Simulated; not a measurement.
# InAg₃ (Pm-3m): electronic heat capacity and spin susceptibility from the density of states

The calculation used an electronic-structure code, DFT PBE, scalar-relativistic, plane waves, PAW.

Cutoff 420 eV; k points 10×10×10 on the computed 4-atom cell (Γ-centred); Gaussian smearing, width 0.10 eV; no spin polarisation.

Relaxed cell: Pm-3m, a = 4.235 Å, b = 4.235 Å, c = 4.235 Å, α = 90.00°, β = 90.00°, γ = 90.00°, 4 atoms in the primitive cell. Whether it is the stable form of this composition wasn't checked.

The density of states at the Fermi level is 1.251 states/eV in the cell of 4 atoms (1 formula unit; both spins, tetrahedra on a 15×15×15 mesh).

What Sommerfeld coefficient and Pauli susceptibility does this give?

Per formula unit N(E_F) = 1.251 states/eV. γ = (π²/3) k_B² N(E_F) N_A = 2.357 mJ/(mol K²) per state/eV, so γ = 2.9 mJ/(mol K²), a mole of formula units. χ_P = μ_B² N(E_F) N_A = 3.23×10⁻⁵ emu/mol per state/eV gives 4.0×10⁻⁵ emu/mol. This is the bare band result: a measured γ of the same phase is as a rule larger by a factor 1 + λ from phonons and spin fluctuations, the spin part of χ is larger by the Stoner factor, and a measured χ also holds orbital and core terms. N(E_F) at one energy is sensitive to the mesh where the density of states has sharp peaks.

Cost: the PBE single point behind this (4 atoms in its input) took 32 s of wall time on one thread (processor not recorded). The program was a development build.
